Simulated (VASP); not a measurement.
A run of VASP 6.6.1:

File POSCAR:

```
Te2Pd
1.0
    4.0279999100      0.0000000000      0.0000000000
   -4.0279999000      6.9767005000      0.0000000000
    0.0000000000      0.0000000000      5.1180000600
Pd Te
2 4
Direct
    0.0000000000      0.0000000000      0.0000000000
    0.0000000000      0.5000000000      0.0000000000
    0.3333333333      0.3333333334      0.2500000000
    0.6666666667      0.1666666666      0.7500000000
    0.3333333333      0.8333333333      0.2500000000
    0.6666666667      0.6666666666      0.7500000000
```

INCAR.step1

```
SYSTEM = Te2Pd
PREC     = Accurate       ! precision mode
ENCUT    = 450            ! plane-wave cutoff, eV
EDIFF    = 1E-5           ! SCF threshold, eV
ISMEAR   = 0              ! smearing method
SIGMA    = 0.05           ! smearing width, eV
LREAL    = .False.        ! projectors in reciprocal space
LASPH    = .True.         ! aspherical terms in the spheres
NELM     = 80             ! most SCF steps
ALGO     = Normal         ! electronic algorithm
ISIF     = 2              ! what is computed and relaxed
LWAVE    = .True.         ! write WAVECAR
LCHARG   = .False.        ! write CHGCAR
ISPIN    = 2              ! spin polarisation
MAGMOM   = 0.5 0.5 0 0 0 0 ! initial moments
LORBIT   = 11             ! projections on sites
LMAXMIX  = 4              ! l up to which the mixer works
GGA      = PE             ! functional
```

The input INCAR.step2:

```
SYSTEM = Te2Pd
PREC     = Accurate       ! precision mode
ENCUT    = 450            ! plane-wave cutoff, eV
EDIFF    = 1E-6           ! SCF threshold, eV
ISMEAR   = 0              ! smearing method
SIGMA    = 0.05           ! smearing width, eV
LREAL    = .False.        ! projectors in reciprocal space
LASPH    = .True.         ! aspherical terms in the spheres
NELM     = 80             ! most SCF steps
ALGO     = Normal         ! electronic algorithm
ISIF     = 2              ! what is computed and relaxed
LWAVE    = .False.        ! write WAVECAR
LCHARG   = .False.        ! write CHGCAR
ISPIN    = 2              ! spin polarisation
MAGMOM   = 0.5 0.5 0 0 0 0 ! initial moments
LORBIT   = 11             ! projections on sites
LMAXMIX  = 4              ! l up to which the mixer works
GGA      = PE             ! functional
LHFCALC  = .True.         ! exact exchange
HFSCREEN = 0.2            ! screening, 1/A
PRECFOCK = Fast         
ISTART   = 1
```

Contents of KPOINTS:

```
regular mesh
0
Gamma
  4 2 3
  0 0 0
```

Potentials or basis: VASP PAW PBE potentials, release 64 (Pd, Te).

Launch:

```bash
$ cat potpaw_PBE.64/Pd/POTCAR potpaw_PBE.64/Te/POTCAR > POTCAR
$ cp INCAR.step1 INCAR
$ mpirun -np 1 vasp_std > vasp.out
$ cp INCAR.step2 INCAR
$ mpirun -np 1 vasp_std > vasp.out
```

Hardware: 1 thread of Intel(R) Xeon(R) 6975P-C (Granite Rapids), with other jobs on the host.

Task: Estimate the wall time of this run.

Result: Wall time 35 min on 1 thread of Intel(R) Xeon(R) 6975P-C (Granite Rapids) (shared host), peak memory 0.42 GiB. Counts: scf iterations 26, k points 11.
